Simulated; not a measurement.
## BAs: what 6 defects on B sites do to their neighbours

Host: BAs (zinc blende type, F-43m), a cell from the COD. Each run holds one defect in a supercell and relaxes the ions at the host's lattice; DFT with the program (plane waves and PAW, scalar-relativistic, PBE). Charged cells have a uniform background.

```
  defect  cell charge  atoms in the cell  neighbours in the host (Å)  after relaxing (Å)  change (%)  gap on the mesh (eV)  absolute moment (μB)
Be for B           -1                 54                4 As at 2.07                2.11        +2.1                   1.1      run without spin
Mg for B           -1                 54                4 As at 2.07                2.31       +11.7                   0.8      run without spin
 V for B           +1                 54                4 As at 2.07                2.30       +11.3                  none                   2.0
Co for B           -1                 54                4 As at 2.07                2.17        +5.1                  none                   1.3
 Y for B            0                 54                4 As at 2.07                2.52       +21.7                   0.9      run without spin
Sn for B           +1                 54                4 As at 2.07                   ?           ?                     ?      run without spin
```

Q: Estimate the withheld values for Sn for B (+1).

A: after relaxing (Å): 2.41; change (%): +16.3; gap on the mesh (eV): 1.1. The neighbours move outwards in every case. The widest shell is that of Y for B (+21.7 %), the tightest that of Be for B (-1) (+2.1 %). Over the substituted atoms the rank correlation of the mean distance with the covalent radius of the new atom is 0.77; the charge of the cells differs too.

A straight line through the other 5 rows, mean distance = 1.662 + 0.440 × covalent radius (rms miss 0.03 Å), gives 2.27 Å for covalent radius = 1.39, inside the range of the rows; the run gives 2.41 Å, 0.13 Å above it.

The perfect cells hold 54 atoms, so the defects feel their images. No gap above 0.1 eV remains in the cells of V for B (+1) and Co for B (-1), so the state there may be spread over the cell or only partly filled; the count of electrons, a small gap of the host in PBE or the small cell can cause that. The open d or f shell of Co and V is treated in PBE without a Hubbard term. The calculated pressure of the neutral cells reaches 9 GPa. The atoms started on their sites, so minima off the site may be missed. Runs in which the defect rebuilt its surroundings (a neighbour moved by more than 0.75 Å, or the shell split) are left out, so the table shows the tamer cases.

Run times: 6 timed runs behind this (inputs of 54 atoms) took 1.8 to 3.8 min of wall time each (median 3.3 min), on 1 to 4 threads of various Arm Neoverse and Intel Xeon processors. Launch command of the longest: `dft run input.yaml --threads 1 --pin off --max-ram 3072MiB --backend cpu --events-out ev --progress --plain --runs-dir out`. The machines were shared, so the times are rough. The program was a development build.
